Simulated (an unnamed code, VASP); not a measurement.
One calculation of Si, two programs

File INCAR:

```
SYSTEM = Si
PREC = Accurate
ENCUT = 600
EDIFF = 1E-6
ISMEAR = -1
SIGMA = 0.1
LREAL = .False.
LASPH = .True.
NELM = 60
ALGO = Normal
ISIF = 3
LWAVE = .False.
LCHARG = .False.
GGA = PS
IBRION = 2
NSW = 80
EDIFFG = -0.03
```

Contents of KPOINTS:

```
Automatic mesh
0
Gamma
  17 17 17
  0 0 0
```

POSCAR

```
Si
1.0
    0.0000000000      1.6700000000      1.6700000000
    1.6700000000      0.0000000000      1.6700000000
    1.6700000000      1.6700000000      0.0000000000
Si
1
Direct
    0.0000000000      0.0000000000      0.0000000000
```

Input for the unnamed code:

```yaml
crystal:
  lattice:
    - [0.0, 1.67, 1.67]
    - [1.67, 0.0, 1.67]
    - [1.67, 1.67, 0.0]
  atoms:
    - { symbol: Si, position: [0.0, 0.0, 0.0] }
basis:
  ecutwfc: 421.77648681281397
kpoints:
  mp_grid:
    grid: [17, 17, 17]
    shift: [0.0, 0.0, 0.0]
hamiltonian:
  xc: pbesol
  dispersion: none
scf:
  occupations:
    method: fermi_dirac
    width: 0.1
relax:
  f_tol: 0.03
  cell: {}
```

This isn't the form of Si at room conditions, which is diamond.

Alike in both runs: task relaxation of cell and atoms; functional PBEsol; k mesh 17 × 17 × 17; occupations fermi-dirac, width 0.1 eV; no spin polarisation.

|  | VASP | unnamed code |
| --- | --- | --- |
| version | VASP 6.6.1 | unnamed code |
| potentials or method | VASP PAW PBE potentials, release 64 (Si) | plane waves, PAW |
| plane-wave cutoff (eV) | 600 | 422 |
| valence electrons in the cell | 4 | 4 |

The unnamed code gave:

| Item | Value |
| --- | --- |
| relaxed volume (Å³/atom) | 14.07 |
| relaxed cell length with the largest relative difference (Å) | 2.710 |
| energy change over the relaxation (meV/atom) | -937 |

Estimate VASP's values.

relaxed volume (Å³/atom): 14.13; relaxed cell length with the largest relative difference (Å): 2.713; energy change over the relaxation (meV/atom): -943.

Caveats: the volume moved by over 15 % (VASP); the PAW data sets were made with another functional, which shifts forces and pressure a little (VASP); the volume moved by +52 % from the deposited cell, more than functionals usually miss. Zero-point motion and thermal expansion aren't in these numbers.
